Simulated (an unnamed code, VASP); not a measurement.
**CuO (Tenorite): VASP beside the unnamed code**

File INCAR:

```
SYSTEM = CuO
PREC = Accurate ; ENCUT = 520
EDIFF = 1E-7 ; ISMEAR = 0
SIGMA = 0.022 ; LREAL = .False.
LASPH = .True. ; NELM = 100
ALGO = Normal ; ISIF = 2
LWAVE = .False. ; LCHARG = .False.
GGA = PE ; NBANDS = 25
```

Contents of KPOINTS:

```
Automatic mesh
0
Gamma
  10 10 5
  0 0 0
```

File POSCAR:

```
CuO
1.0
    2.3418500000     -1.7113000000      0.0000000000
    2.3418500000      1.7113000000      0.0000000000
   -0.8500274268      0.0000000000      5.0578693947
Cu O
2 2
Direct
    0.5000000000      0.0000000000      0.5000000000
    0.0000000000      0.5000000000      0.0000000000
    0.4184000000      0.5816000000      0.7500000000
    0.5816000000      0.4184000000      0.2500000000
```

input.yaml

```yaml
crystal:
  lattice:
    - [2.34185, -1.7113, 0.0]
    - [2.34185, 1.7113, 0.0]
    - [-0.8500274268, 0.0, 5.0578693947]
  atoms:
    - { symbol: Cu, position: [0.5, 0.0, 0.5] }
    - { symbol: Cu, position: [0.0, 0.5, 0.0] }
    - { symbol: O, position: [0.4184, 0.5816, 0.75] }
    - { symbol: O, position: [0.5816, 0.4184, 0.25] }
hamiltonian:
  xc: pbe
  pseudopotentials: { kind: paw }
kpoints:
  mp_grid: { grid: [10, 10, 5] }
scf:
  occupations: { method: gaussian, width: 0.022 }
output:
  forces: true
  stress: true
  eigenvalues: true
  write_density: true
  write_potential: true
  elf: true
  volumetric_format: npy
```

Alike in both runs: task single point; functional PBE; k mesh 10 × 10 × 5; occupations gaussian, width 0.022 eV; no spin polarisation.

|  | VASP | unnamed code |
| --- | --- | --- |
| version | VASP 6.6.1 | unnamed code |
| potentials or method | VASP PAW PBE potentials, release 64 (Cu, O) | unnamed-code PAW |
| plane-wave cutoff (eV) | 520 | 420 |
| valence electrons in the cell | 34 | 50 |

```tsv
	VASP	unnamed code	unnamed code less VASP
gap on the k mesh at the Fermi level (eV)	none	none	-
pressure (GPa)	6.3	5.7	-0.66
largest component of the traceless stress (GPa)	1.35	1.28	-0.063
rms of the force components (eV/Å)	0.089	0.107	+0.0176
```

Atom by atom the forces differ by 0.018 eV/Å (rms over components). A gap of «none» marks a metal or a gap that the smearing closes. The two sets of potentials don't hold the same shells in valence.

Caveats: the run has no spin polarisation; semilocal functionals often make such compounds metallic where correlation or magnetic order opens a gap, which also shifts bond lengths; the pressure holds a Pulay correction of +0.7 GPa for the finite cutoff (unnamed code). With open d or f shells a metallic result of PBE can be an artefact of self-interaction; +U or a hybrid may open a gap.

Time and hardware:

- unnamed code: 11 s of wall time on 2 threads of an Intel Xeon at 2.5 GHz (Skylake/Cascade Lake), started by `dft run input.yaml --threads 2 --pin off --max-ram 5632MiB --backend cpu --events-out ev --progress --plain --runs-dir out`.

Each run was timed once on a host shared with other jobs, which can slow it. A time includes anything else that the run computed. The unnamed code was a development build. These times show the scale of the cost.
